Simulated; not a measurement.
# HgSe (F-43m): further runs, part 2 of 2

The steps go on from the part before.

## Step 3: Band structure, PBEsol, spin-orbit coupling, no magnetisation

The input, input.yaml:

```yaml
crystal:
  lattice:
    - [0.0, 3.039, 3.039]
    - [3.039, 0.0, 3.039]
    - [3.039, 3.039, 0.0]
  atoms:
    - { symbol: Hg, position: [0.0, 0.0, 0.0] }
    - { symbol: Se, position: [0.75, 0.75, 0.75] }
kpoints:
  mp_grid: { grid: [6, 6, 6] }
  band_path:
    path:
      - [0.0, 0.0, 0.0]
      - [0.5, 0.0, 0.5]
      - [0.5, 0.25, 0.75]
      - [0.375, 0.375, 0.75]
      - [0.0, 0.0, 0.0]
      - [0.5, 0.5, 0.5]
      - [0.625, 0.25, 0.625]
      - [0.5, 0.25, 0.75]
    npoints: 10
scf:
  occupations: { method: fermi_dirac, width: 0.05 }
hamiltonian:
  xc: pbesol
  pseudopotentials: { kind: all_electron, lapw: { basis_error: 0.001 } }
magnetization:
  noncollinear: true
  spin_orbit: true
output:
  forces: true
  stress: true
  eigenvalues: true
```

Potentials or basis: all-electron LAPW, relativistic spinors.

Started as:

```bash
$ dft run input.yaml --threads 1 --pin off --max-ram 3072MiB --backend cpu --events-out ev --progress --plain --runs-dir out
```

The program printed:

```text
Warning: RAYON_NUM_THREADS=1 ignored (pool sized by the plan → 1); use --threads N
LAPW: plane waves up to 8.541 Å⁻¹, error target 1.0e-3 eV per atom; Dirac's equation on spinors; Se in spheres of 1.257 Å, 24 of its electrons in bands; Hg in spheres of 1.375 Å, 44 of its electrons in bands (how accurate: hamiltonian.pseudopotentials.lapw.basis_error, Limitations)
Engine: dft, x86_64-unknown-linux-gnu
Pseudopotentials: kind: all_electron
Pseudopotential: Hg, LAPW, valence charge 44, lapw/all_electron/dirac/gaussian/Hg, Dirac's equation, gaussian nucleus
Pseudopotential: Se, LAPW, valence charge 24, lapw/all_electron/dirac/gaussian/Se, Dirac's equation, gaussian nucleus
Functional definition: PBEsol
  exchange = pbesol_x
  correlation = pbesol_c
non-collinear run that drives no moment, with spin-orbit: no starting moment large enough to seed its density (crystal.atoms[].spin), no starting occupations that ask for one, no magnetisation constraint and no magnetic field, so the semilocal B_xc is pinned to zero
Crystal: 2 atoms, lattice volume = 56.133 Å³
Basis set: ecut = 277.91720907307814 eV, 609 PW (Γ), exchange–correlation at level 2
Bands: 82, of which v1, the nominal top of the filled ones, is band 68 counted from 1 (67 counted from 0)
Symmetry: 24 space group operations + 24 with time reversal
Magnetic group: BNS 216.75 (UNI 1577), of the structure as read, at distance tolerance 3.8e-5 Å
k-points: 16 of 216 (time reversal used)
Non-local potential: Hg, projectors of the file, none
Non-local potential: Se, projectors of the file, none
Initial density: superposition of atomic densities (chi_scale 0.1, normalization cell, long waves kept (reshape's long-wave potential 0.00 eV rms))
Initial wavefunctions: plane waves of lowest kinetic energy (no species holds an atomic orbital)
Functional: x = pbesol(κ = 0.804, μ = 0.12345679012345678), c = pbesol(β = 0.046)
iter 1 solved again at ethr=9.33e-4 eV; its pass at ethr=1.00e-1 eV (dr2=6.34e-1 eV) is discarded
SCF iter   1: F=—  HF=-600844.317576 eV  |F-HF|=—  |Δ(HF+E_count)|=         —  Δρ=2.45e-2  dr2=6.35e-1  dr2_m=0.00e0 (ungated)  ethr=9.33e-4  |M|=0.00e0 ∫|m|=0.00e0 μB  β_m=0.30  ⟨swp⟩=2.1  Hψ=8050  notcnv=0
preconditioner: auto → none  [insulator: Δε(μ)=0.790 eV  Ē_g=13.234 eV  σ=0.050 eV  W_gap=0.57  n_scr=14 (ndim 8)  ℏωp=21.0 eV  f_vac=0.333  D(μ)=0.12/eV (n_scr^D=0)  ε∞_Penn≈3.5]
SCF iter   2: F=—  HF=-600844.050869 eV  |F-HF|=—  |Δ(HF+E_count)|=   2.67e-1  Δρ=9.98e-3  dr2=6.94e-2  dr2_m=0.00e0 (ungated)  ethr=9.33e-4  |M|=0.00e0 ∫|m|=0.00e0 μB  β_m=0.35  ⟨swp⟩=2.0  Hψ=4016  notcnv=0
SCF iter   3: F=—  HF=-600844.029590 eV  |F-HF|=—  |Δ(HF+E_count)|=   2.13e-2  Δρ=4.72e-3  dr2=9.59e-3  dr2_m=0.00e0 (ungated)  ethr=1.02e-4  |M|=0.00e0 ∫|m|=0.00e0 μB  β_m=0.49  ⟨swp⟩=2.0  Hψ=3846  notcnv=0
iter 4 solved again at ethr=4.39e-7 eV; its pass at ethr=1.41e-5 eV (dr2=2.98e-4 eV) is discarded
SCF iter   4: F=—  HF=-600844.027204 eV  |F-HF|=—  |Δ(HF+E_count)|=         —  Δρ=9.71e-4  dr2=2.98e-4  dr2_m=0.00e0 (ungated)  ethr=4.39e-7  |M|=0.00e0 ∫|m|=0.00e0 μB  β_m=0.54  ⟨swp⟩=2.0  Hψ=6507  notcnv=0
the basis was enlarged: its passes take 225.6 KiB over the memory plan, 1 of 1 planned eigensolver slots
SCF iter   5: F=—  HF=-600844.027200 eV  |F-HF|=—  |Δ(HF+E_count)|=   3.93e-6  Δρ=1.03e-4  dr2=3.83e-6  dr2_m=0.00e0 (ungated)  ethr=4.39e-7  |M|=0.00e0 ∫|m|=0.00e0 μB  β_m=0.55  ⟨swp⟩=2.0  Hψ=3794  notcnv=0
SCF iter   6: F=—  HF=-600844.027200 eV  |F-HF|=—  |Δ(HF+E_count)|=   3.07e-7  Δρ=3.30e-5  dr2=4.40e-7  dr2_m=0.00e0 (ungated)  ethr=5.63e-9  |M|=0.00e0 ∫|m|=0.00e0 μB  β_m=0.62  ⟨swp⟩=2.2  Hψ=3801  notcnv=0
SCF iter   7: F=-600844.027200 eV  HF=-600844.027200 eV  |F-HF|=1.54e-8  |Δ(HF+E_count)|=   3.44e-7  Δρ=4.93e-6  dr2=8.17e-9  dr2_m=0.00e0 (ungated)  ethr=6.47e-10  |M|=0.00e0 ∫|m|=0.00e0 μB  ⟨swp⟩=3.0  Hψ=3953  notcnv=0
SCF 1 converged in 7 iterations: F = -600844.027200 eV  dr2 = 8.17e-9
NSCF: frozen V_eff on 71 k-points
SCF converged after 7 iterations
Magnetization: |M| = 0.0000 μB,  M = (+0.0000, +0.0000, +0.0000) μB
Absolute magnetization: 0.0000 μB (∫|m|)
  site 0: m = (+0.0000, +0.0000, +0.0000) μB, |m| = 0.0000 μB  (R = 1.37 Å)
  site 1: m = (+0.0000, +0.0000, +0.0000) μB, |m| = 0.0000 μB  (R = 1.26 Å)
Free energy (F): -600844.027200 eV
Harris-Foulkes:  -600844.027200 eV  (|F-HF|=1.54e-8)
Internal energy: -600844.026382 eV  (E = F + TS)
E sigma→0 (E₀):  -600844.026791 eV
Entropy (-TS):   -0.000819 eV (-0.409 meV/atom)
Fermi energy:    10.421316 eV
--- Per-component energies (eV) ---
  E_band       = -6523.824208
  E_kinetic    = 684080.520134
  E_xc         = -12372.118921
  E_electrostatic = -1272552.427594  (all electrons and nuclei)
  E_smearing   = -0.000819  (= −TS)
  E_closure    = 0.000000  (closes the sum)
  E_atoms      = -600839.067168  (free atoms, spherical and without spin; not in F)
  Σ components = -600844.027200   (vs F -600844.027200, Δ=0.00e0)
  Basis errors (estimates in eV, not in F): energy 4.3e-4 per atom: plane waves 3.9e-4 (2.3e-4 summed), levels above the bands 1.1e-98, relativity 7.4e-8, radial functions 4.0e-5, core shells 4.6e-8; eigenvalues (radial functions only) 1.6e-6; not estimated: angular momenta, meshes, grids; target (lapw.basis_error) 1.0e-3; muffin-tin radii Se 1.257 Å, Hg 1.375 Å
--- Forces (eV/Å), atoms counted from 1 ---
  atom   1  Hg     0.00000000    -0.00000000     0.00000000
  atom   2  Se    -0.00000000     0.00000000     0.00000000
  max |Σ_I F_I| component: 1.85e-17 eV/Å
--- Stress (GPa, compression-positive) ---
        0.954098       0.000000      -0.000000
        0.000000       0.954098       0.000000
       -0.000000       0.000000       0.954098
  P = ⅓ Tr σ = 0.9541 GPa (9.541 kbar)
--- Band table (eV; the first three rows and the last of 16) ---
  k-point 0: bands = ["-345.4383", "-345.4383", "-345.4383", "-345.4383", "-326.0114", "-326.0114", "-326.0114", "-326.0114", "-326.0099", "-326.0099", "-197.1506", "-197.1506", "-140.8158", "-140.8158", "-134.9430", "-134.9430", "-134.9430", "-134.9430", "-103.9795", "-103.9795", "-84.1158", "-84.1158", "-84.1158", "-84.1158", "-84.1143", "-84.1143", "-79.9229", "-79.9229", "-79.9220", "-79.9220", "-79.9220", "-79.9220", "-79.9205", "-79.9205", "-66.0762", "-66.0762", "-47.7392", "-47.7392", "-47.7392", "-47.7392", "-37.7904", "-37.7904", "-37.7904", "-37.7904", "-36.8978", "-36.8978", "-36.8956", "-36.8956", "-36.8956", "-36.8956", "-3.1884", "-3.1884", "2.4087", "2.4087", "2.4087", "2.4087", "3.6812", "3.6812", "4.3322", "4.3322", "4.3322", "4.3322", "9.3098", "9.3098", "10.1808", "10.1808", "10.4144", "10.4144", "10.4144", "10.4144", "14.7197", "14.7197", "16.1456", "16.1456", "16.1456", "16.1456", "18.6670", "18.6670", "21.6438", "21.6438", "21.6438", "21.6438"]
  k-point 1: bands = ["-345.4383", "-345.4383", "-345.4383", "-345.4383", "-326.0114", "-326.0114", "-326.0114", "-326.0114", "-326.0099", "-326.0099", "-197.1506", "-197.1506", "-140.8158", "-140.8158", "-134.9430", "-134.9430", "-134.9430", "-134.9430", "-103.9795", "-103.9795", "-84.1158", "-84.1158", "-84.1158", "-84.1158", "-84.1142", "-84.1142", "-79.9229", "-79.9229", "-79.9220", "-79.9220", "-79.9220", "-79.9220", "-79.9205", "-79.9205", "-66.0762", "-66.0762", "-47.7394", "-47.7394", "-47.7393", "-47.7393", "-37.7904", "-37.7904", "-37.7904", "-37.7903", "-36.8978", "-36.8978", "-36.8956", "-36.8956", "-36.8956", "-36.8955", "-3.0735", "-3.0735", "2.3920", "2.4568", "2.4789", "2.4789", "3.7307", "3.7307", "4.2942", "4.2942", "4.3125", "4.4395", "8.0160", "8.0160", "9.9633", "9.9633", "10.0870", "10.2068", "11.0905", "11.0905", "14.9582", "14.9582", "15.8903", "15.8903", "16.4820", "16.4900", "19.9156", "19.9156", "20.4027", "20.5167", "20.5167", "20.6018"]
  k-point 2: bands = ["-345.4383", "-345.4383", "-345.4383", "-345.4383", "-326.0114", "-326.0114", "-326.0114", "-326.0114", "-326.0099", "-326.0099", "-197.1506", "-197.1506", "-140.8158", "-140.8158", "-134.9430", "-134.9430", "-134.9430", "-134.9430", "-103.9795", "-103.9795", "-84.1158", "-84.1158", "-84.1158", "-84.1158", "-84.1142", "-84.1142", "-79.9229", "-79.9229", "-79.9220", "-79.9220", "-79.9220", "-79.9220", "-79.9205", "-79.9205", "-66.0762", "-66.0762", "-47.7396", "-47.7396", "-47.7393", "-47.7393", "-37.7905", "-37.7905", "-37.7904", "-37.7903", "-36.8978", "-36.8978", "-36.8956", "-36.8956", "-36.8956", "-36.8955", "-2.8334", "-2.8334", "2.4165", "2.4814", "2.7201", "2.7201", "3.8732", "3.8732", "4.2822", "4.2822", "4.4160", "4.5502", "6.1886", "6.1886", "9.4637", "9.4637", "9.5994", "9.7187", "11.3692", "11.3692", "15.8616", "15.8616", "16.3891", "16.3891", "16.7762", "16.7859", "19.4160", "19.4160", "20.6956", "20.6956", "20.7598", "20.9235"]
  k-point 15: bands = ["-345.4383", "-345.4383", "-345.4383", "-345.4383", "-326.0114", "-326.0114", "-326.0114", "-326.0114", "-326.0099", "-326.0099", "-197.1506", "-197.1506", "-140.8158", "-140.8158", "-134.9430", "-134.9430", "-134.9430", "-134.9430", "-103.9795", "-103.9795", "-84.1158", "-84.1158", "-84.1158", "-84.1158", "-84.1142", "-84.1142", "-79.9229", "-79.9229", "-79.9220", "-79.9220", "-79.9220", "-79.9220", "-79.9205", "-79.9205", "-66.0763", "-66.0763", "-47.7398", "-47.7397", "-47.7396", "-47.7396", "-37.7905", "-37.7905", "-37.7905", "-37.7904", "-36.8978", "-36.8977", "-36.8957", "-36.8956", "-36.8956", "-36.8956", "-2.5562", "-2.5395", "2.5636", "2.6801", "2.7150", "3.1106", "3.9665", "4.1697", "4.2765", "4.5861", "4.7665", "5.0208", "5.1379", "5.2269", "7.4815", "7.7380", "7.8479", "7.9694", "13.6118", "13.7616", "14.3000", "14.4809", "17.1375", "17.5868", "17.9297", "17.9798", "20.1635", "20.3729", "22.5079", "22.6908", "22.7630", "22.7770"]
```

bands.tsv:

```text
[... 75 lines left out ...]
```

It took 99 s on 1 thread of Intel Xeon Platinum 8488C (Sapphire Rapids), shared host; peak memory 0.51 GiB.

What came out:

| Property | Result |
| --- | --- |
| Free energy | -600844.0272 eV |
| Pressure | 1.0 GPa |
| Band gap along the path | none (metal or under the smearing width) |

Levels at the corners of the path, in eV from the Fermi level:
| point | band 64 | band 65 | band 66 | band 67 | band 68 | band 69 | band 70 | band 71 | band 72 | band 73 |
| --- | --- | --- | --- | --- | --- | --- | --- | --- | --- | --- |
| Γ | -1.11 | -0.24 | -0.24 | -0.01 | -0.01 | -0.01 | -0.01 | 4.30 | 4.30 | 5.72 |
| X | -5.08 | -2.47 | -2.47 | -2.44 | -2.44 | 2.65 | 2.65 | 2.75 | 2.75 | 8.21 |
| W | -5.20 | -3.06 | -2.77 | -2.61 | -2.47 | 3.41 | 3.61 | 4.87 | 4.96 | 5.39 |
| K | -5.14 | -3.14 | -2.94 | -2.06 | -1.98 | 2.73 | 2.80 | 4.27 | 4.28 | 7.49 |
| Γ | -1.11 | -0.24 | -0.24 | -0.01 | -0.01 | -0.01 | -0.01 | 4.30 | 4.30 | 5.72 |
| L | -5.55 | -1.19 | -1.19 | -0.99 | -0.99 | 0.93 | 0.93 | 5.69 | 5.69 | 6.32 |
| U | -5.14 | -3.14 | -2.94 | -2.06 | -1.98 | 2.73 | 2.80 | 4.27 | 4.28 | 7.49 |
| W | -5.20 | -3.06 | -2.77 | -2.61 | -2.47 | 3.41 | 3.61 | 4.87 | 4.96 | 5.39 |

Caveat: the k mesh is thin for a metal, which can move the energy by tens of meV per atom.
